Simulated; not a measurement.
Crystal: TiSi.

```
Ti Si
1.0
     3.79895    0.00000    0.00000
     0.00000    1.80670    2.13948
     0.00000   -1.80670    2.13948
Ti Si
1 1
Direct
  0.00000 0.04484 0.04484
  0.50000 0.55666 0.55666
```

The cell comes from a database or a generator and needn't be the stable form of this composition.

Base run:

| Item | Value |
| --- | --- |
| Program | unnamed code |
| Functional | PBEsol |
| Potentials or basis | all-electron LAPW, scalar-relativistic |
| Cutoff | 237 eV |
| Density cutoff | 950 eV |
| Basis error allowed | 0.001 eV/atom |
| k mesh | 7 × 10 × 10 |
| Occupations | fermi-dirac, width 0.05 eV |
| Spin | no spin polarisation |
| Hubbard terms | Ti d U = 2 eV |

Its results: band gap on the k mesh none (metal or under the smearing width); pressure -1.8 GPa; largest force 0.048 eV/Å.

Task: The run is repeated on the same cell with these changes: hubbard terms from Ti d U = 2 eV to Ti d U = 6 eV. What comes out?

Result: Band gap on the k mesh none (metal or under the smearing width); pressure 8.1 GPa; largest force 0.088 eV/Å.

Caveats: U is the effective U less J, on atomic orbitals that reach past the spheres; U without spin polarisation on a metal has little footing; the U is typed as a test and isn't derived for this compound.

Not every run made on this cell is shown here.

Cost: of two timed runs behind this (inputs of 2 atoms), the shorter took 52 s of wall time and the longer 65 s, on one thread of Intel Xeon at 2.5 GHz (Skylake/Cascade Lake). Launch command: `dft run input.yaml --threads 1 --pin off --max-ram 3072MiB --backend cpu --events-out ev --progress --plain --runs-dir out`. The hosts were shared with other jobs. The program was a development build.
